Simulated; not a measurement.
Calculated ¹⁷O NMR of the central transition for H2SO4

Cell: a Materials Project structure (computed, not necessarily an observed phase), atoms as given.

Space group Cc (No. 9); a = 9.0245, b = 4.7733, c = 8.2190 Å, β = 112.69°.

| site | Wyckoff | site symmetry | x | y | z |
| --- | --- | --- | --- | --- | --- |
| H1 | 4a | 1 | 0.4542 | 0.9379 | 0.3952 |
| H3 | 4a | 1 | 0.7777 | 0.9413 | 0.0829 |
| S | 4a | 1 | 0.5082 | 0.5936 | 0.2529 |
| O7 | 4a | 1 | 0.4837 | 0.7871 | 0.1116 |
| O8 | 4a | 1 | 0.5098 | 0.7555 | 0.4218 |
| O11 | 4a | 1 | 0.8543 | 0.8970 | 0.2027 |
| O12 | 4a | 1 | 0.1450 | 0.9120 | 0.3196 |

One atom of each set is listed; the run and its k-mesh use a cell of 14 atoms with edges of 5.10, 5.10, 8.22 Å.

Method: Kohn–Sham DFT, r2SCAN, plane waves and PAW (field gradients read without the response of the frozen cores, which leaves them typically 4 to 6 % off), scalar-relativistic, 500 eV cutoff, Γ-centred 5×5×3 k-points, Fermi–Dirac smearing 0.02 eV.

¹⁷O has I = 5/2 and Q = -25.58 mb (Pyykkö 2018); at 18.8 T its Larmor frequency is ν₀ = 108.6 MHz. Only the quadrupole interaction is simulated: positions count from each site's isotropic chemical shift, and shift anisotropy, dipolar and J coupling are left out.

**Question.** What does the ¹⁷O spectrum (static powder) show for each site?

**Answer.** 

```tsv
site	first shell	C_Q (MHz)	η	P_Q (MHz)	δ_QIS (ppm)	breadth (kHz)
O7	1 S at 1.43 Å	-8.08	0.01	8.08	-33.2	19.0
O8	1 H at 0.99 Å, 1 S at 1.58 Å, angle 114°	-10.1	0.83	11.2	-64.2	51.9
O11	1 H at 0.98 Å, 1 S at 1.59 Å, angle 110°	-10.3	0.96	11.7	-70.2	57.1
O12	1 S at 1.43 Å	-8.27	0.13	8.30	-35.1	22.0
```

δ_QIS = −(ν_Q²/30ν₀²)[I(I+1) − 3/4](1 + η²/3) × 10⁶ ppm with ν_Q = 3|C_Q|/[2I(2I−1)]; it falls as 1/B₀² in ppm, and the breadth as 1/B₀ in kHz.

At O7 and O12 V_zz points along its bond to S (within 2°) in each case.

The largest force is 0.7 eV/Å, so the atoms aren't at the calculated equilibrium and relaxing them would move these values.

The run took 41 s of wall time (41 s of CPU time) and 0.85 GiB at its peak, on 1 thread of Intel Xeon Platinum 8259CL CPU @ 2.50GHz (Skylake/Cascade Lake) (x86_64; 16 cores open to the job, memory cap 3.0 GiB, no GPU), a shared host with a load of 0.4 a core.
